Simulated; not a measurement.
Single run: Li₃P

Input:

```yaml
crystal:
  lattice:
    - [4.227508, 0.0, 0.0]
    - [-2.113754, 3.661134, 0.0]
    - [0.0, 0.0, 7.554648]
  atoms:
    - { symbol: Li, position: [0.0, 0.0, 0.25] }
    - { symbol: Li, position: [0.0, 0.0, 0.75] }
    - { symbol: Li, position: [0.3333, 0.6667, 0.5839] }
    - { symbol: Li, position: [0.6666, 0.3333, 0.0839] }
    - { symbol: Li, position: [0.3333, 0.6667, 0.9161] }
    - { symbol: Li, position: [0.6667, 0.3334, 0.4161] }
    - { symbol: P, position: [0.3333, 0.6667, 0.25] }
    - { symbol: P, position: [0.6666, 0.3333, 0.75] }
  symmetry: { tolerance: 0.0003 }
kpoints:
  mp_grid: { grid: [5, 5, 3], shift: [0, 0, 0] }
magnetization:
  spin_polarized: false
scf:
  occupations: { method: fermi_dirac }
  n_extra_bands: 8
hamiltonian:
  pseudopotentials: { kind: paw }
  xc: pbesol
basis:
  ecutwfc: 420
  xc_grid: 3
output:
  forces: true
  stress: true
  eigenvalues: true
```

Launch command:

```bash
dft run input.yaml --threads 1 --pin off --max-ram 2560MiB --backend cpu --events-out ev --progress --plain --runs-dir out
```

Origin of the cell: a database entry, scaled a little.

The smearing width isn't typed, so it takes its default of 0.1 eV.

Output (shortened):

```
Warning: the atoms were moved onto the symmetric positions of the space group found under crystal.symmetry.tolerance 3.0e-4 (fractional; no operation is sought that the atoms, as they stand i […]
scf.n_extra_bands = 8 over 14 filled bands (N_el = 28.0): the run solves 22 bands
Pseudopotentials: kind: paw
Pseudopotential: Li, paw, valence charge 3, recommended cutoff 420 eV (normal), Li.paw
Pseudopotential: P, paw, valence charge 5, recommended cutoff 420 eV (normal), P.paw
Functional definition: PBEsol
  exchange = pbesol_x
  correlation = pbesol_c
Crystal: 8 atoms, lattice volume = 116.927 Å³
Basis set: ecut = 420 eV, 2299 PW (Γ), exchange–correlation on 90×90×162 points (27 copies of the dense FFT grid, shifted against one another)
Bands: 22, of which v1, the nominal top of the filled ones, is band 14 counted from 1 (13 counted from 0)
Symmetry: 24 space group operations
Space group: P63/mmc (ITA 194), of the structure as read, at distance tolerance 1.5e-3 Å
k-points: 10 of 75
[… 5 lines left out …]
Initial density: superposition of atomic densities (neutral atoms: chi_scale 0, normalization atom), corrected by the library's trained network
Functional: x = pbesol(κ = 0.804, μ = 0.123457), c = pbesol(β = 0.046)
SCF iter   1: F=—  HF=-2703.722211 eV  Δρ=2.91e-3  dr2=1.58e-2  defer=2
SCF iter   2: F=—  HF=-2703.715023 eV  Δρ=1.26e-3  dr2=2.48e-3  defer=2
SCF iter   3: F=—  HF=-2703.713984 eV  Δρ=2.75e-4  dr2=1.05e-4  defer=2
SCF iter   4: F=—  HF=-2703.713987 eV  Δρ=5.37e-5  dr2=4.62e-6  defer=2
SCF iter   5: F=—  HF=-2703.713986 eV  Δρ=1.16e-5  dr2=2.10e-7  defer=2
SCF iter   6: F=-2703.713987 eV  HF=-2703.713987 eV  Δρ=1.54e-6  dr2=3.19e-9
SCF 1 converged in 6 iterations: F = -2703.713987 eV  dr2 = 3.19e-9
SCF converged after 6 iterations
Free energy (F): -2703.713987 eV
Harris-Foulkes:  -2703.713987 eV  (|F-HF|=1.96e-11)
Internal energy: -2703.712986 eV  (E = F + TS)
E sigma→0 (E₀):  -2703.713486 eV
Entropy (-TS):   -0.001000 eV (-0.125 meV/atom)
Fermi energy:    3.796601 eV
--- Per-component energies (eV) ---
  E_band       = -500.031160
  E_kinetic    = 273.636333
  E_local      = -839.862654  (includes V_loc(G=0)·N_el)
  E_nonlocal   = -130.451672
  E_hartree    = 244.291803
  E_xc         = -187.467809
  E_vxc        = -206.383773  (∫ρ·V_xc dr)
  E_paw        = -1226.018528  (= ΣΔE_a)
  E_vpaw       = -85.553811  (= ΣTr[D̂ρ^β])
  E_aug_tail   = 0.000032  (compensation charges beyond the density's cutoff)
  E_ewald      = -837.932683
  E_core_change = 0.092192  (= ΣΔE_core)
  E_smearing   = -0.001000  (= −TS)
  Σ components = -2703.713987   (vs F -2703.713987, Δ=0.00e0)
--- Forces (eV/Å), atoms counted from 1 ---
  atom   1  Li    -0.000000    -0.000000     0.000000
  atom   2  Li     0.000000     0.000000     0.000000
  atom   3  Li     0.000000    -0.000000     0.002221
  atom   4  Li     0.000000     0.000000     0.002221
  atom   5  Li     0.000000    -0.000000    -0.002221
  atom   6  Li     0.000000     0.000000    -0.002221
  atom   7  P     -0.000000    -0.000000     0.000000
  atom   8  P      0.000000     0.000000     0.000000
  max |Σ_I F_I| component: 4.97e-17 eV/Å
--- Stress (GPa, compression-positive) ---
       -0.772186      -0.000000      -0.000000
        0.000000      -0.772186       0.000000
       -0.000000       0.000000      -0.713495
  P = ⅓ Tr σ = -0.7526 GPa (-7.526 kbar)
```

It ran for 2.9 s on 1 thread of Intel(R) Xeon(R) Platinum 8488C (Sapphire Rapids) (shared host), peak memory 0.45 GiB, from the program's own first density.
